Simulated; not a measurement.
**Ta5As4: computed properties**

The calculation used an electronic-structure code, DFT PBE, scalar-relativistic, plane waves, PAW.

Settings: cutoff 420 eV, Γ-centred mesh 12×12×12 on the computed 9-atom cell, Gaussian smearing of 0.10 eV; no spin polarisation.

The structure is relaxed at this level of theory with its symmetry kept. Whether it is the stable form of this composition wasn't checked.

```cif
data_structure
_symmetry_space_group_name_H-M 'I4/m'
_symmetry_Int_Tables_number 87
_cell_length_a 9.8913
_cell_length_b 9.8913
_cell_length_c 3.4446
_cell_angle_alpha 90.000
_cell_angle_beta 90.000
_cell_angle_gamma 90.000
_cell_volume 337.02
loop_
_atom_site_label
_atom_site_type_symbol
_atom_site_symmetry_multiplicity
_atom_site_Wyckoff_symbol
_atom_site_fract_x
_atom_site_fract_y
_atom_site_fract_z
_atom_site_occupancy
Ta1 Ta 2 a 0.00000 0.00000 0.00000 1
Ta2 Ta 8 h 0.30575 0.63158 0.00000 1
As1 As 8 h 0.05213 0.71528 0.00000 1
```

| Property | Result |
| --- | --- |
| Space group | I4/m (No. 87) |
| Volume per atom | 18.72 Å³ |
| Formation energy from the elements' standard states (uncorrected) | -0.523 eV/atom |
| Kohn–Sham band gap | none (metal) |
| Density of states at the Fermi level | 2.76 states/eV per cell |
| Löwdin character within 0.5 eV of the Fermi level | Ta 5d 78 %, As 4p 16 % |
| Bader charges (e) | Ta (1 in the cell) 0.45, Ta (4 in the cell) 0.88, As (4 in the cell) -0.99 |

Spin-orbit coupling is left out, which matters for the bands of heavy elements.

Cost: 1 run of about 7.7 core-minutes, on Intel Xeon 6975P-C (Granite Rapids) (shared hosts).